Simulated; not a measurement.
Crystal: MnS.

```
CELL_PARAMETERS angstrom
0.00000 2.47346 2.47346
2.47346 0.00000 2.47346
2.47346 2.47346 0.00000
ATOMIC_POSITIONS crystal
Mn 0.00000 0.00000 0.00000
S 0.75000 0.75000 0.75000
```

The cell is a database's computed one.

```yaml
Program: an electronic-structure code
Task: relaxation of cell and atoms
Functional: r2SCAN
Dispersion: rVV10
Potentials_or_basis: built-in PAW
Cutoff: "500 eV (not typed: the program's choice for these potentials)"
k_mesh: 9 × 9 × 9
Occupations: fermi-dirac, width 0.05 eV
Spin: collinear spin, ferromagnetic start
Starting_moments: "[4.0, 0.0] μB"
```

At the start: volume 15.13 Å³/atom.

Problem. How do energy, volume and symmetry change on relaxing?

Solution. It ends after 7 steps and the volume is 22.25 Å³/atom (+47.0 %); space group F-43m (No. 216, to 0.05 Å); moment 5.00 μB per cell.

The path:
| step | energy change (eV) | largest force (eV/Å) | volume (Å³) |
| --- | --- | --- | --- |
| 1 | 0.0000 | 0.0000 | 30.27 |
| 2 | -0.7193 | 0.0000 | 34.75 |
| 3 | -1.1773 | 0.0000 | 39.83 |
| 4 | -1.2947 | 0.0000 | 45.50 |
| 5 | -1.2995 | 0.0000 | 44.62 |
| 6 | -1.2996 | 0.0000 | 44.50 |
| 7 | -1.3075 | 0.0000 | 44.50 |

Final structure:
```
Mn S
1.0
     0.00000    2.81261    2.81261
     2.81261    0.00000    2.81261
     2.81261    2.81261    0.00000
Mn S
1 1
Direct
  0.00000 0.00000 0.00000
  0.75000 0.75000 0.75000
```

Caveat: the magnetic or orbital state may not be the lowest; the volume moved by over 15 %; the plane-wave basis is chosen anew once the cell has moved, so the energies of steps on either side of that aren't comparable; a cell with one magnetic atom can't hold antiferromagnetic order, which such compounds often take; the PAW data sets come from PBE, with cores solved anew for the run's functional, which leaves a small shift of forces and pressure.

The run behind this (2 atoms in its input) took 88 s of wall time on 2 threads of Intel Xeon Platinum 8259CL (Skylake/Cascade Lake), with a peak memory of 0.67 GiB. The command was `dft run input.yaml --threads 2 --pin off --max-ram 5632MiB --backend cpu --events-out ev --progress --plain --runs-dir out`. The host was shared, and the program was a development build.
